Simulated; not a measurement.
An input for the program (CdO (Monteponite)):

Contents of input.yaml:

```yaml
crystal:
  lattice:
    - [0.0, 2.410553092, 2.410553092]
    - [2.410553092, 0.0, 2.410553092]
    - [2.410553092, 2.410553092, 0.0]
  atoms:
    - { symbol: Cd, position: [0.0, 0.0, 0.0] }
    - { symbol: O, position: [0.5, 0.5, 0.5] }
hamiltonian:
  xc: rpbe
  pseudopotentials: { kind: nc_fr, accuracy: standard }
  dispersion: d3bj
magnetization:
  noncollinear: true
  spin_orbit: true
kpoints:
  mp_grid: { grid: [10, 10, 10] }
scf:
  occupations: { method: methfessel_paxton, width: 0.025 }
output:
  forces: true
  stress: true
  eigenvalues: true
  xc_energy_on_converged_density: [lda, pbe, pbesol, revpbe, blyp, r2scan]
```

Potentials or basis: PseudoDojo standard.

Command:

```sh
$ dft run input.yaml --threads 1 --pin off --max-ram 2560MiB --backend cpu --events-out ev --progress --plain --runs-dir out
```

Problem. Does this run start?

Solution. The run stopped without a result. It printed:

Output:

```text
Error: output.xc_energy_on_converged_density: [.., <functional not served on this run's spinors>] (entry [5] reads the kinetic-energy density, which a run under a hamiltonian.xc that reads none does not build; of spinors' orbitals none is made for a list; the list counted from 0) — on two spinor components a listed functional is evaluated as a run of it would be, by hamiltonian.noncollinear_xc, the moments and spin–orbit coupling, on the densities that this run makes; leave the entries named here out of the list, or change what keeps each out
```

The run behind this (2 atoms in its input) lasted 0.01 s of wall time on one thread of Intel Xeon Platinum 8375C (Ice Lake). The host was shared with other jobs. The program was a development build.
